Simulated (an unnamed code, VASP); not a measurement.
# Al36N35O (O_N): VASP beside the unnamed code, part 2 of 2

One calculation is typed for both programs; each brings its own data sets. How far apart do they land? Of the first pair: The structure shown is the start of the unnamed-code relaxation below; VASP solves that cell, so the two are compared at the walk's first step.

VASP 6.6.1 and the unnamed code.

So far: Set-up; the unnamed code: relaxation, r2SCAN.

## 3. VASP: single point, r2SCAN, start cell, pair 1

Level of this step: r2SCAN; plane waves and PAW (Al, N, O) (VASP).

The same cell, functional and mesh now go to VASP, with its own data sets.

Lines of VASP's logs that name or quote its potential files are left out.

INCAR

```
SYSTEM = Al36N35O
PREC = Accurate
ENCUT = 580
EDIFF = 1E-06
NELM = 120
ISMEAR = 0
SIGMA = 0.01
LREAL = Auto
ALGO = Normal
METAGGA = R2SCAN
LASPH = .TRUE.
NELECT = 288
NBANDS = 200
LORBIT = 11
LWAVE = .FALSE.
LCHARG = .FALSE.
ISIF = 2
ISYM = 0
GGA_COMPAT = .FALSE.
EFERMI = MIDGAP
LMIXTAU = .TRUE.
NCORE = 2
```

POSCAR

```
Al36N35O
1.0
    9.3195655359      0.0000000860      0.0000000000
   -4.6597828424      8.0709804634      0.0000000000
    0.0000000000      0.0000000000      9.9564777190
Al N O
36 35 1
Direct
    0.2208167730      0.1114299539      0.2543981990
    0.1102932946      0.2233697627      0.4948417642
    0.2263958351      0.1133520252      0.7458932978
    0.1153262206      0.2208015492      0.9979778271
    0.2193258971      0.4463637346      0.2527275278
    0.1103384441      0.5501304347      0.4979949878
    0.2281283473      0.4457871007      0.7497599262
    0.1145337097      0.5575861583      0.0037768659
    0.2199141232      0.7717992887      0.2484501116
    0.1059403228      0.8843742124      0.4975067629
    0.2240262584      0.7794308274      0.7448491534
    0.1060344097      0.8834713482      0.0006115899
    0.5507855401      0.1083481687      0.2464169628
    0.4417653958      0.2167398335      0.4972640064
    0.5504470265      0.1093207891      0.7468522714
    0.4470316735      0.2186466650      0.9998204466
    0.5582447201      0.4477488167      0.2454662250
    0.4484197279      0.5610639230      0.4976080035
    0.5551104669      0.4469921552      0.7538870886
    0.4435986905      0.5567542856      0.9948640754
    0.5501716630      0.7771185894      0.2480043716
    0.4428408878      0.8919226102      0.5028636774
    0.5612757595      0.7786384790      0.7491381200
    0.4384678612      0.8861509447      0.9983007325
    0.8844447651      0.1092604459      0.2461202716
    0.7827841148      0.2275517753      0.4982788231
    0.8925022742      0.1170420282      0.7482839022
    0.7832038413      0.2269649816      0.9980973473
    0.8846068647      0.4389667327      0.2514496663
    0.7815625461      0.5533773688      0.4984662388
    0.8882586314      0.4419322956      0.7450487220
    0.7738227184      0.5549321986      0.9959501020
    0.8837857590      0.7768469955      0.2471923374
    0.7804140111      0.8912023719      0.5040496390
    0.8923407597      0.7781090478      0.7535621745
    0.7839463339      0.8923351959      0.9999183728
    0.2174294986      0.1059855101      0.4422953703
    0.1117030796      0.2220219710      0.1854210949
    0.2253406322      0.1165107492      0.9379680509
    0.1060236277      0.2220483619      0.6922123661
    0.2242486802      0.4501251115      0.4422513789
    0.1157136442      0.5601786562      0.1929626173
    0.2213097979      0.4458665211      0.9450438464
    0.1155521955      0.5586679351      0.6937985696
    0.2277155022      0.7807013050      0.4380826356
    0.1166880366      0.8934164842      0.1889384030
    0.2175548610      0.7719245524      0.9401722441
    0.1052913529      0.8861472312      0.6886843112
    0.5498675908      0.1071309684      0.4420803345
    0.4453190679      0.2209416774      0.1951026312
    0.5511826147      0.1070836383      0.9372863841
    0.4430737158      0.2186731798      0.6944970094
    0.4395471929      0.5562510011      0.1912920466
    0.5504767949      0.4449725741      0.9402405413
    0.4483325902      0.5555175089      0.6869569935
    0.5520328414      0.7733004659      0.4371422428
    0.4396492522      0.8897687208      0.1895625193
    0.5535566592      0.7817929905      0.9411471872
    0.4415623628      0.8919701881      0.6917555781
    0.8903874401      0.1161084366      0.4432146713
    0.7760353730      0.2218864166      0.1951913171
    0.8861039974      0.1098232027      0.9448831470
    0.7825783676      0.2221825391      0.6881940776
    0.8930708539      0.4448368992      0.4370518493
    0.7740113235      0.5542477712      0.1943488505
    0.8913515582      0.4446437381      0.9358927186
    0.7836841434      0.5594288021      0.6891520469
    0.8892449247      0.7738949378      0.4436674419
    0.7830064400      0.8919172789      0.1930635566
    0.8845663781      0.7719366875      0.9414361448
    0.7725043634      0.8834776600      0.6899506225
    0.5538105763      0.4422757518      0.4357350182
```

KPOINTS

```
Points of the shifted mesh
1
Reciprocal
 0.2500000000  0.2500000000  0.2500000000 1
```

The projector-augmented-wave data sets are Al, N and O (PBE family, release 64).

On the command line:

```bash
$ mpirun -np 8 vasp_std
```

Numbers of over 12 decimals in the logs are rounded to 6 here.

The log of the run:

```text
[banner, memory and clock lines left out]
running    8 mpi-ranks, on    1 nodes
[...]
|                                                                             |
|               ----> ADVICE to this user running VASP <----                  |
|                                                                             |
|     You enforced a specific xc type in the INCAR file but a different       |
|     [... a line on the potential file left out ...]
|     I HOPE YOU KNOW WHAT YOU ARE DOING!                                     |
|                                                                             |

 LDA part: xc-table for (None), standard interpolation
 POSCAR, INCAR and KPOINTS ok, starting setup
[...]
entering main loop
       N       E                     dE             d eps       ncg     rms          rms(c)
DAV:   1     0.114187301552E+04    0.11419E+04   -0.14862E+05   400   0.148E+03
DAV:   2    -0.706291943251E+03   -0.18482E+04   -0.17667E+04   496   0.296E+02
DAV:   3    -0.851373124467E+03   -0.14508E+03   -0.14394E+03   488   0.900E+01
DAV:   4    -0.853622467218E+03   -0.22493E+01   -0.22422E+01   480   0.117E+01
DAV:   5    -0.853665292680E+03   -0.42825E-01   -0.42781E-01   488   0.151E+00BRMIX: very serious problems
 the old and the new charge density differ
 old charge density:   289.00000 new  288.00000
    0.532E+01
DAV:   6    -0.725028761408E+03    0.12864E+03   -0.28448E+02   472   0.324E+01    0.237E+01
DAV:   7    -0.698638351248E+03    0.26390E+02   -0.15280E+01   464   0.104E+01    0.134E+01
DAV:   8    -0.725655250818E+03   -0.27017E+02   -0.88404E+00   424   0.949E+00    0.767E+00
DAV:   9    -0.690656887052E+03    0.34998E+02   -0.91903E+00   416   0.837E+00    0.241E+00
[...]
DAV:  26    -0.698267725916E+03   -0.18156E-04   -0.20673E-06   288   0.599E-03    0.139E-02
DAV:  27    -0.698267736034E+03   -0.10118E-04   -0.75725E-06   432   0.898E-03    0.126E-02
DAV:  28    -0.698267736612E+03   -0.57706E-06   -0.21611E-06   304   0.447E-03
   1 F= -.69826774E+03 E0= -.69826774E+03  d E =0.000000E+00
```

Hardware: 8 MPI ranks of AMD EPYC 7R43 (Zen 3), shared host.

Parts of OUTCAR (step 3):

```text
 POSITION                                       TOTAL-FORCE (eV/Angst)
 -----------------------------------------------------------------------------------
      1.53868      0.89935      2.53291        -0.094995     -0.159893     -1.218354
     -0.01297      1.80281      4.92688         0.002166      0.037652      1.194814
      1.58172      0.91486      7.42647        -1.464811     -0.778424      0.711538
      0.04590      1.78208      9.93634        -0.787666      0.454106      0.039535
     -0.03594      3.60259      2.51628         0.478743     -0.624457     -0.879175
     -1.53518      4.44009      4.95828        -0.127811      1.938330      1.077201
      0.04879      3.59794      7.46497        -1.196510     -0.121615      0.457047
     -1.53083      4.50027      0.03760        -0.455188     -0.517956     -0.728910
     -1.54691      6.22918      2.47369        -0.430648      1.808080      0.486168
     -3.13367      7.13777      4.95341         1.075099     -0.155383      0.490954
     -1.54415      6.29077      7.41607        -0.780718     -0.367527      1.007481
     -3.12859      7.13048      0.00609         0.805382      0.953830     -0.308254
      4.62820      0.87448      2.45344         0.537553     -0.212092      0.704360
      3.10710      1.74930      4.95100        -0.335664     -0.988179      0.928589
[...]
-----------------------------------------------------------------------------------
    total drift:                                0.003615     -0.019600      0.015741

  FREE ENERGIE OF THE ION-ELECTRON SYSTEM (eV)
  ---------------------------------------------------
  free  energy   TOTEN  =      -698.2677366115 eV

  energy  without entropy=     -698.2677366115  energy(sigma->0) =     -698.26773661
```

The cell is charged against a uniform background.

The run ends at a pressure of -2.00 GPa, with forces up to 2.6 eV/Å.

## 4. Differences

Known differences besides the potentials themselves: VASP keeps PBE cores, the unnamed code makes them for the functional; fixed occupations in the unnamed code, narrow Gaussian smearing in VASP; the cutoff is 500 eV in the unnamed code and 580 eV in VASP (PREC = Accurate, projectors in real space). Total energies have different zeros and are not compared.

Forces on 10 of the 72 atoms, those with the largest forces and the largest differences (eV/Å; atoms numbered as in POSCAR):

| atom | unnamed code x, y, z | VASP x, y, z |
| --- | --- | --- |
| Al6 | -0.120, 1.934, 1.080 | -0.128, 1.938, 1.077 |
| Al9 | -0.431, 1.793, 0.485 | -0.431, 1.808, 0.486 |
| Al17 | -1.266, -0.658, -1.276 | -1.276, -0.665, -1.266 |
| Al18 | -1.250, -0.096, 0.514 | -1.246, -0.118, 0.519 |
| N40 | 1.675, 0.513, -0.864 | 1.690, 0.517, -0.871 |
| N41 | 1.303, -1.173, -0.382 | 1.311, -1.185, -0.387 |
| N42 | -1.039, -1.640, -0.178 | -1.047, -1.652, -0.186 |
| N52 | -0.041, 1.775, -1.918 | -0.040, 1.788, -1.928 |
| N56 | 0.560, 1.115, 0.548 | 0.562, 1.136, 0.547 |
| N71 | 1.176, 1.082, 0.402 | 1.190, 1.095, 0.410 |

The forces differ by 7.3 meV/Å r.m.s., which is 0.9 % of the r.m.s. force of 0.785 eV/Å (both taken over all components). The cell carries a charge of +1 e against a uniform background, so its pressure also hangs on how the neutralising background is counted, and in a defect's cell a gap may be the spacing between its levels.

## 5. The unnamed code: relaxation, r2SCAN

This run makes the geometry at which the two programs are then compared.

The structure compared here is the end of the unnamed-code relaxation.

This is the run of step 2 again, met here at its other cell.

## 6. VASP: single point, r2SCAN, relaxed atoms in a fixed cell, pair 2

The same cell, functional and mesh now go to VASP, with its own data sets.

INCAR is that of step 3.

POSCAR

```
Al36N35O
1.0
    9.3195655372      0.0000000854      0.0000000000
   -4.6597828426      8.0709804647      0.0000000000
    0.0000000000      0.0000000000      9.9564777200
Al N O
36 35 1
Direct
    0.2208303975      0.1105858790      0.2486886325
    0.1098074562      0.2216405949      0.5001710875
    0.2213315341      0.1109254204      0.7498871407
    0.1106307870      0.2220517477      0.9992128838
    0.2208680456      0.4436459955      0.2486921399
    0.1109416645      0.5556159938      0.4994722195
    0.2213519947      0.4438191770      0.7498866457
    0.1109768119      0.5557633684      0.9992462319
    0.2219941779      0.7776897630      0.2491007292
    0.1109265059      0.8887235597      0.4994815793
    0.2219581065      0.7776550327      0.7495542321
    0.1109603865      0.8886734830      0.9992466441
    0.5559810546      0.1105852578      0.2486846205
    0.4403962860      0.2146846630      0.5010866940
    0.5557632881      0.1109514554      0.7498706806
    0.4436909979      0.2212243515      0.9996929759
    0.5553356760      0.4443292642      0.2411598928
    0.4405442940      0.5591451511      0.5011191750
    0.5552576855      0.4443225643      0.7521820790
    0.4437068014      0.5559069403      0.9996695715
    0.5559993074      0.7787712163      0.2486807729
    0.4440621052      0.8887145800      0.4994912775
    0.5558248880      0.7782505572      0.7498930104
    0.4439076765      0.8886769199      0.9992275544
    0.8886107854      0.1110227491      0.2488171315
    0.7779940826      0.2216672352      0.5001781559
    0.8885789763      0.1110089351      0.7499659623
    0.7775796427      0.2220945258      0.9991999472
    0.8890532284      0.4436638790      0.2486803071
    0.7849379052      0.5592469680      0.5011131571
    0.8886564962      0.4438427354      0.7498745148
    0.7783941106      0.5559450318      0.9996737035
    0.8890713076      0.7787901955      0.2486891352
    0.7780397592      0.8898715243      0.5001588434
    0.8886846310      0.7782646841      0.7498929475
    0.7775848992      0.8889969738      0.9992320852
    0.2227061238      0.1126375164      0.4397676542
    0.1110310293      0.2219817585      0.1899577397
    0.2221706073      0.1113202549      0.9402655645
    0.1109060824      0.2219306821      0.6901727594
    0.2227810090      0.4439163002      0.4397582531
    0.1110213892      0.5553077826      0.1902361495
    0.2221781992      0.4448020753      0.9402515106
    0.1108788291      0.5550890283      0.6896777993
    0.2218310451      0.7778692972      0.4399692525
    0.1110297568      0.8886652749      0.1902444586
    0.2217856255      0.7778528384      0.9400149188
    0.1108612542      0.8887069284      0.6896828783
    0.5557215408      0.1126812639      0.4397335604
    0.4445636008      0.2224403252      0.1920503180
    0.5548014033      0.1113259455      0.9402448436
    0.4451639682      0.2237609381      0.6887243135
    0.4445766647      0.5550685347      0.1920158867
    0.5550975901      0.4444996348      0.9420415636
    0.4452019860      0.5543828093      0.6887547410
    0.5557510255      0.7769180241      0.4397492184
    0.4444094773      0.8886639065      0.1902249411
    0.5548503180      0.7774399457      0.9402629820
    0.4444883644      0.8887043429      0.6897005605
    0.8884642358      0.1111956723      0.4397919972
    0.7776844764      0.2220072241      0.1899355317
    0.8884174644      0.1112002601      0.9401737452
    0.7776024648      0.2219448170      0.6901779265
    0.8870025065      0.4439423297      0.4397405809
    0.7772102531      0.5551026158      0.1920251934
    0.8883167397      0.4448250687      0.9402409576
    0.7758234429      0.5543926924      0.6887388486
    0.8870195422      0.7769475695      0.4397600955
    0.7777175114      0.8886500840      0.1899750597
    0.8883290834      0.7774594707      0.9402693984
    0.7776202657      0.8886143956      0.6901597361
    0.5551848571      0.4445044922      0.4390020919
```

KPOINTS is that of step 3.

On the command line:

```bash
$ mpirun -np 8 vasp_std
```

The log of the run:

```text
[banner, memory and clock lines left out]
running    8 mpi-ranks, on    1 nodes
[...]
[... a notice as in an earlier step ...]

 LDA part: xc-table for (None), standard interpolation
 POSCAR, INCAR and KPOINTS ok, starting setup
[...]
entering main loop
       N       E                     dE             d eps       ncg     rms          rms(c)
DAV:   1     0.113935654285E+04    0.11394E+04   -0.14861E+05   400   0.148E+03
DAV:   2    -0.708481148578E+03   -0.18478E+04   -0.17646E+04   496   0.296E+02
DAV:   3    -0.852677680201E+03   -0.14420E+03   -0.14307E+03   488   0.897E+01
DAV:   4    -0.854890580273E+03   -0.22129E+01   -0.22062E+01   480   0.116E+01
DAV:   5    -0.854932613442E+03   -0.42033E-01   -0.41995E-01   488   0.150E+00BRMIX: very serious problems
 the old and the new charge density differ
 old charge density:   289.00000 new  288.00000
    0.530E+01
DAV:   6    -0.727150984259E+03    0.12778E+03   -0.28327E+02   472   0.323E+01    0.235E+01
DAV:   7    -0.700613785603E+03    0.26537E+02   -0.14701E+01   464   0.102E+01    0.133E+01
DAV:   8    -0.727812637604E+03   -0.27199E+02   -0.88099E+00   416   0.949E+00    0.769E+00
DAV:   9    -0.692705600150E+03    0.35107E+02   -0.93945E+00   416   0.838E+00    0.236E+00
[...]
DAV:  29    -0.700499312772E+03    0.13274E-05   -0.15212E-06   264   0.337E-03    0.651E-03
DAV:  30    -0.700499311757E+03    0.10154E-05   -0.80334E-07   280   0.218E-03    0.224E-03
DAV:  31    -0.700499311371E+03    0.38530E-06   -0.10052E-07   232   0.931E-04
   1 F= -.70049931E+03 E0= -.70049931E+03  d E =0.000000E+00
```

Hardware: 8 MPI ranks of AMD EPYC 7R43 (Zen 3), shared host.

From OUTCAR (step 6):

```text
 POSITION                                       TOTAL-FORCE (eV/Angst)
 -----------------------------------------------------------------------------------
      1.54274      0.89254      2.47606         0.004233      0.000698     -0.001052
     -0.00944      1.78886      4.97994        -0.000636     -0.001744      0.002084
      1.54583      0.89528      7.46623        -0.001420     -0.000973     -0.004408
     -0.00368      1.79218      9.94864        -0.000900      0.000517     -0.000914
     -0.00890      3.58066      2.47610        -0.002640      0.002872      0.000780
     -1.55512      4.48437      4.97298         0.004525     -0.000306     -0.001875
     -0.00520      3.58206      7.46623        -0.001973      0.001979     -0.007037
     -1.55548      4.48556      9.94897        -0.001925     -0.002650     -0.001984
     -1.55498      6.27672      2.48017         0.006096     -0.000212     -0.001552
     -3.10747      7.17287      4.97308         0.000972     -0.000203     -0.003005
     -1.55515      6.27644      7.46292        -0.003279     -0.000768     -0.004390
     -3.10692      7.17247      9.94898         0.001482      0.001559     -0.002227
      4.66620      0.89253      2.47602         0.001615      0.003770      0.001376
      3.10392      1.73272      4.98906        -0.000932      0.006209      0.001766
[...]
-----------------------------------------------------------------------------------
    total drift:                               -0.009355      0.000558     -0.343526

  FREE ENERGIE OF THE ION-ELECTRON SYSTEM (eV)
  ---------------------------------------------------
  free  energy   TOTEN  =      -700.4993113713 eV

  energy  without entropy=     -700.4993113713  energy(sigma->0) =     -700.49931137
```

The run ends at a pressure of -2.74 GPa, with forces up to 0.029 eV/Å.

## 7. Comparison

Compared:

| quantity | unnamed code | VASP | difference |
| --- | --- | --- | --- |
| gap on the k mesh (eV) | 5.846 | 5.856 | -0.010 |

The largest component of a force difference here is 26 meV/Å. A gap on the mesh is an upper bound, since the band edges may lie between its points. The cell carries a charge of +1 e against a uniform background, so its pressure also hangs on how the neutralising background is counted, and in a defect's cell a gap may be the spacing between its levels.

## 8. Outcome

```json
{"r.m.s. force difference (single point, r2SCAN, start cell, pair 1)": "0.93 % of the r.m.s. force", "difference in gap on the k mesh (single point, r2SCAN, relaxed atoms in a fixed cell, pair 2)": "-0.010 eV"}
```

**Reading.** The r.m.s. force difference is 0.93 % of the r.m.s. force (single point, r2SCAN, start cell, pair 1), within the 3 % picked in this series as the mark of a large difference. VASP runs on this material, other cells and data sets included, that failed, so that no pair exists: single point, r2SCAN (timeout). Such differences can come from data sets, numerical settings and the points named under the comparisons, not from the functional's error against experiment.

[Lines on the potential files, build, host, timing and source positions are cut from VASP's logs without a mark.]

[Logs are printed without paths, hosts, clocks, repeated set-up lines and the standing remarks that a program may print on its own settings, such as how far it seeks lower states.]

[Hosts, paths, dates, database ids (printed as entryN), source tags and the programs' standing remarks are cut or masked in the printed files.]

[VASP runs that did not converge can be left out without a line of their own.]
